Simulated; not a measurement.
**TiZn: how the free axis answers a strain**

TiZn, Pm-3m, a = 3.145 Å. The structure is a Materials Project entry; whether it is the stable form wasn't checked. The program: PBE, PAW, 420 eV, Γ-centred 14×14×14 mesh on 2 atoms, Gaussian smearing 0.10 eV; no spin polarisation. Series: biaxial strain in the a-b plane, c and atoms relaxed; x is the strain in per cent. y is the change of c in per cent of 3.145 Å.

| x (%) | y (%) |
| --- | --- |
| -3.0 | 5.42 |
| -1.5 | 2.37 |
| 0.0 | 0.00 |
| 1.5 | -2.12 |
| 3.0 | -4.11 |
| 4.5 | ? |

**Question.** Fit y = c1 x + c2 x² to the other rows, say what c1 measures, and predict the missing y.

**Answer.** Least squares on the rows shown. y = −1.570 x + 0.07176 x². With no stress along c, c1 = −2C12/C11 = -1.570. At −2 the volume would not change at all; a value this near to it means that the crystal resists a change of volume much more than one of shape. With a term in x³ added, the coefficient of x becomes -1.466, 7 % less, which shows how far this figure hangs on the form. At x = 4.5 the fit asked for gives -5.61 %. The run gave -6.06 %, so the fit is 0.45 % too high, 3.9 % of the span of the series, against an rms of 0.09 % on the fitted rows. The row lies outside the fitted range. With a term in x³ added, a fit to the same known rows predicts -6.38 %, a smaller miss on the other side.

1 further run of this set didn't finish or converge.

Wall-clock times with 2 atoms in the input, where recorded: PBE single point, 3.5 s; PBE cell relaxation (5 runs), 85 s to 1.7 min each. They ran on one thread (processor not recorded). This isn't a like-for-like benchmark. The program was a development build.
